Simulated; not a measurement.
# SrC2: biaxial strain in the a-b plane

The task here is to estimate one member of a computed series from the others.

Program: an electronic-structure code. Level of theory: DFT PBEsol, scalar-relativistic, plane waves, PAW. These are calculated values, not measurements.

## Starting point

The structure is tetragonal, space group I4/mmm (No. 139). The conventional cell has a = 4.050 Å, b = 4.050 Å, c = 6.744 Å, α = 90.00°, β = 90.00°, γ = 90.00°. Around Sr (site symmetry 4/mmm) lie 10 C at 2.74 to 2.93 Å. C (site symmetry 4mm) has 1 C at 1.26 Å in its first shell of neighbours.

As a file:

```xyz
6
Lattice="4.0500 0.0000 0.0000 0.0000 4.0500 0.0000 0.0000 0.0000 6.7443" Properties=species:S:1:pos:R:3 pbc="T T T"
Sr    0.0000    0.0000    0.0000
Sr    2.0250    2.0250    3.3721
C     0.0000    0.0000    2.7421
C     2.0250    2.0250    0.6300
C     2.0250    2.0250    6.1143
C     0.0000    0.0000    4.0022
```

The unstrained cell comes from an earlier run at this level (6 atoms, E(σ→0) -7970.6241 eV, gap 1.42 eV over the zone).

The first run:

Contents of input.yaml:

```yaml
crystal:
  lattice:
    - [3.9690336968, 0.0, 0.0]
    - [0.0, 3.9690336968, 0.0]
    - [0.0, 0.0, 6.8252117835]
  atoms:
    - { symbol: Sr, position: [0.0, 0.0, 0.0] }
    - { symbol: Sr, position: [0.5, 0.5, 0.5] }
    - { symbol: C, position: [0.0, 0.0, 0.4065836858] }
    - { symbol: C, position: [0.5, 0.5, 0.0934163142] }
    - { symbol: C, position: [0.5, 0.5, 0.9065836858] }
    - { symbol: C, position: [0.0, 0.0, 0.5934163142] }
basis:
  ecutwfc: 420
kpoints:
  mp_grid: { grid: [8, 8, 4] }
hamiltonian:
  xc: pbesol
scf:
  occupations: { method: gaussian, width: 0.02 }
output:
  forces: true
  stress: true
  eigenvalues: true
relax:
  adjacent_minimum: "off"
  f_tol: 0.008
  max_steps: 40
  cell: { stress_tol: 0.015, fix: [a, b, gamma] }
```

Started as:

```
$ dft run input.yaml --threads 1 --pin off --max-ram 2560MiB --backend cpu --events-out ev --progress --plain --runs-dir out
```

Among the steps run: At -2.0 %; Band edges over the zone at -2.0 %; Strain +2.0 %; The gap over the whole zone at +2.0 %; At -4.0 %; The gap over the whole zone at -4.0 %; At +4.0 %; Band edges over the zone at +4.0 %; At -6.0 %; Seeking the band edges at -6.0 %; Strain +6.0 %; Band edges over the zone at +6.0 %.

One of the session's tables, all rows but one given; the rest of the session is left out.

Lengths are those of the vectors of the cell that was run; stresses in GPa:

```
strain (%)  ΔE (meV/atom)  a (Å)  b (Å)  c (Å)  gap (eV)
      -6.0           62.1  3.807  3.807  6.811      0.88
      -4.0              ?      ?      ?      ?         ?
      -2.0            5.9  3.969  3.969  6.766      1.25
      +0.0            0.0  4.050  4.050  6.744      1.42
      +2.0            5.1  4.131  4.131  6.723      1.56
      +4.0           18.9  4.212  4.212  6.703      1.69
      +6.0           39.6  4.293  4.293  6.683      1.82
```

**Question.** Estimate the row for strain (%) = -4.0.

Worked estimate for «ΔE (meV/atom)». A straight line through the neighbours (-6.0, 62.1) and (-2.0, 5.9) gives 62.1 + (5.9 − 62.1) × (-4.0 + 6.0) / (-2.0 + 6.0) = 34.0; a parabola fitted to 3 rows on both sides gives 26.6.

As computed: ΔE (meV/atom): 25.5; a (Å): 3.888; b (Å): 3.888; c (Å): 6.788; gap (eV): 1.08. In «ΔE (meV/atom)» the line misses by +8.5 and the parabola by +1.1.

ΔE is over the unstrained cell. Stress in GPa, positive in compression, on the Cartesian axes of the input. Gaps are Kohn-Sham gaps over the whole zone.

Caveats from the session: The gap runs from 0.88 eV at -6.0 % through 1.42 to 1.82 eV at +6.0 %.

Run times: 15 timed runs behind this (inputs of 3 to 6 atoms) took 2.8 to 56 s of wall time each (median 18 s), on one thread of various AMD EPYC and Arm Neoverse processors. For example: PBEsol single point (6 atoms), 2.8 s; PBEsol cell relaxation (7 runs, 3 to 6 atoms), 35 to 56 s each. Each time covers all that its run computed. The hosts were shared with other jobs. The program was a development build.
